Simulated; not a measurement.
Crystal: ErSb.

```
Er Sb
1.0
     0.00000    3.05300    3.05300
     3.05300    0.00000    3.05300
     3.05300    3.05300    0.00000
Er Sb
1 1
Direct
  0.00000 0.00000 0.00000
  0.50000 0.50000 0.50000
```

Alike in all runs: program unnamed; functional PBEsol; potentials or basis built-in PAW; cutoff 420 eV (not typed: the program's choice for these potentials); k mesh 8 × 8 × 8; occupations fermi-dirac, width 0.05 eV.

The same cell was started in several ways:

```csv
start,free energy over the lowest (meV/atom),net moment (μB),site or absolute moments (μB),gap
"collinear spin, ferromagnetic start of up to 3 μB",0.0,2.68,Er +2.63; Sb +0.01,none (metal or under the smearing width)
"collinear spin, ferromagnetic start of up to 4.5 μB",0.0,2.68,Er +2.63; Sb +0.01,none (metal or under the smearing width)
"collinear spin, random start of up to 2.8 μB",0.0,2.68,Er +2.63; Sb +0.01,none (metal or under the smearing width)
no spin polarisation,622.9,-,-,none (metal or under the smearing width)
```

Allowing spin polarisation gains 623 meV/atom. A still lower state may exist.

Caveats: without U or exact exchange the f levels are misplaced, which can close gaps and shift moments and volumes; the magnetic or orbital state may not be the lowest (some runs); spin-orbit coupling is left out, which moves the levels of the heavy elements (some runs).

Timing: 4 timed runs behind this (PBEsol single point; inputs of 2 atoms) took 1.4 s to 2.6 min of wall time each, on 2 threads of Arm Neoverse V2. Launch command: `dft run input.yaml --threads 2 --pin off --max-ram 5632MiB --backend cpu --events-out ev --progress --plain --runs-dir out`. The hosts were shared, and the program was a development build.
